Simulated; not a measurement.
Input and command of a plane-wave DFT calculation:

```yaml
crystal:
  lattice:
    - [3.23, 0.0, 0.0]
    - [0.0, 3.23, 0.0]
    - [0.0, 0.0, 3.23]
  atoms:
    - { symbol: Hf, position: [0.0, 0.0, 0.0] }
    - { symbol: Pt, position: [0.5, 0.5, 0.5] }
basis:
  ecutwfc: 420
kpoints:
  mp_grid: { grid: [6, 6, 6] }
hamiltonian:
  xc: pbe
scf:
  occupations: { method: gaussian, width: 0.1 }
output:
  forces: true
  stress: true
  eigenvalues: true
relax:
  adjacent_minimum: "off"
  f_tol: 0.05
  max_steps: 80
  cell: { stress_tol: 0.5 }
```

```bash
dft run input.yaml --threads 2 --pin off --max-ram 5120MiB --backend cpu --events-out ev --progress --plain --runs-dir out
```

Processor: Arm Neoverse V1, 2 threads, on a host shared with other jobs.

**Question.** Estimate time, memory and problem size.

**Answer.** About 4.1 s on 2 threads of Arm Neoverse V1, with other jobs on the host, peak memory 0.32 GiB. It solves 27 bands at 20 k points (the mesh reduced by the symmetry that the task leaves, which can be less than the crystal's) with about 739 plane waves (on the last cell), in 35 SCF iterations over 5 ionic steps.
